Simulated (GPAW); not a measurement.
WSeS:

```
CELL_PARAMETERS angstrom
3.24811 0.00000 0.00000
-1.62406 2.81295 0.00000
0.00000 0.00000 13.45876
ATOMIC_POSITIONS crystal
W 0.66667 0.33333 0.74315
W 0.33333 0.66667 0.25685
Se 0.66667 0.33333 0.13072
Se 0.33333 0.66667 0.86928
S 0.33333 0.66667 0.62976
S 0.66667 0.33333 0.37024
```

The cell comes from a database or a generator and needn't be the stable form of this composition.

* Program: GPAW 26.7.0
* Task: relaxation of cell and atoms
* Functional: PBEsol
* Dispersion: D3
* Potentials or basis: PAW data sets generated in the run's folder for this functional
* Cutoff: 600 eV
* Basis: pw
* k mesh: 6 × 6 × 2
* Occupations: fermi-dirac, width 0.05 eV
* Spin: no spin polarisation

At the start: pressure -4.5 GPa; volume 20.49 Å³/atom.

Question: How do energy, volume and symmetry change on relaxing?

Answer: Over 14 steps the energy falls by 30.8 meV/atom and the volume is 18.11 Å³/atom (-11.7 %); space group P-3m1 (No. 164, to 0.05 Å).

Step by step:
| step | energy change (eV) | largest force (eV/Å) | pressure (GPa) | volume (Å³) |
| --- | --- | --- | --- | --- |
| 1 | 0.0000 | 0.0856 | -4.49 | 122.97 |
| 2 | -0.0137 | 0.0227 | -3.87 | 122.47 |
| 3 | -0.0590 | 0.4422 | -0.23 | 119.27 |
| 4 | -0.0698 | 0.4201 | 0.15 | 118.49 |
| 5 | -0.0967 | 0.1608 | 0.33 | 116.05 |
| 6 | -0.0995 | 0.0616 | -0.12 | 115.95 |
| 7 | -0.1028 | 0.0457 | -0.65 | 115.85 |
| 8 | -0.1091 | 0.1749 | -1.28 | 115.47 |
| 9 | -0.1249 | 0.3732 | -2.17 | 114.12 |
| 10 | -0.1500 | 0.5492 | -2.73 | 111.19 |
| 11 | -0.1676 | 0.4929 | -2.09 | 108.95 |
| 12 | -0.1821 | 0.2045 | -0.82 | 108.59 |
| 13 | -0.1847 | 0.0261 | -0.01 | 108.75 |
| 14 | -0.1847 | 0.0179 | 0.01 | 108.64 |

Final structure:
```xyz
6
Lattice="3.1882 0.0000 0.0000 -1.5941 2.7611 0.0000 0.0000 0.0000 12.3409" Properties=species:S:1:pos:R:3 pbc="T T T"
W     1.5941    0.9204    9.1673
W     0.0000    1.8407    3.1736
Se    1.5941    0.9204    1.4637
Se    0.0000    1.8407   10.8773
S     0.0000    1.8407    7.6305
S     1.5941    0.9204    4.7104
```

Caveat: the real-space grid changes only in steps as the cell moves.

Timing: the PBEsol+D3 cell relaxation behind this (6 atoms in its input) took 9.6 min of wall time on one thread of Arm Neoverse V2. The host was shared with other jobs.
